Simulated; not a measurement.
**Equation of state of Cu₂As**

A database entry relaxed whole under r2SCAN (P4/nmm):

```xyz
6
Lattice="3.7816 0.0000 0.0000 0.0000 3.7816 0.0000 0.0000 0.0000 5.8726" Properties=species:S:1:pos:R:3 pbc="T T T"
Cu    0.0000    0.0000    0.0000
Cu    1.8908    1.8908    0.0000
Cu    0.0000    1.8908    1.7691
Cu    1.8908    0.0000    4.1035
As    0.0000    1.8908    4.1945
As    1.8908    0.0000    1.6781
```

The cell was scaled uniformly, its shape held, and the atoms relaxed at each volume with plane-wave PAW DFT (r2SCAN, 500 eV, 9×9×6 Γ-centred mesh, fermi-dirac occupations of width 0.100 eV; no spin, no spin-orbit coupling). One row is withheld.

| volume (Å³/atom) | energy over the lowest (meV/atom) | pressure (GPa) |
| --- | --- | --- |
| 13.157 | 20.8 | 8.65 |
| 13.437 | 8.7 | 5.40 |
| 13.717 | 2.0 | 2.51 |
| 13.997 | 0.0 | -0.05 |
| 14.277 | ? | ? |
| 14.557 | 8.3 | -4.36 |
| 14.837 | 17.7 | -6.15 |

Fit the pressures of the other rows to the third-order Birch-Murnaghan form.

With f = [(V₀/V)^(2/3) − 1]/2 and P = 3B₀f(1 + 2f)^(5/2)[1 + 3(B₀′ − 4)f/2], least squares gives V₀ = 13.99 Å³ an atom, B₀ = 121 GPa and B₀′ = 4.9; the rows miss the fit by less than 0.01 GPa. The slope of the energies differs from these pressures by 0.09 GPa, since they are taken to zero smearing while pressures follow the free energy.

What does the withheld row hold?

The fit gives -2.33 GPa at 14.277 Å³; the run gave -2.34 GPa and 2.3 meV an atom.

Caveats: the shape of the cell was held, so B₀ is an upper bound where the axes differ in stiffness; 0 K, fixed nuclei; the symmetry was kept, and this need not be the phase that is stable at 0 K; one mesh for all volumes; pressure is positive in compression.

Timing: 8 timed runs behind this (inputs of 6 atoms) took 71 s to 2.2 min of wall time each (median 1.7 min), on 2 threads of Arm Neoverse V2. Launch command: `dft run input.yaml --threads 2 --pin off --max-ram 5632MiB --backend cpu --events-out ev --progress --plain --runs-dir out`. The hosts were shared, so the times are rough. The program was a development build.
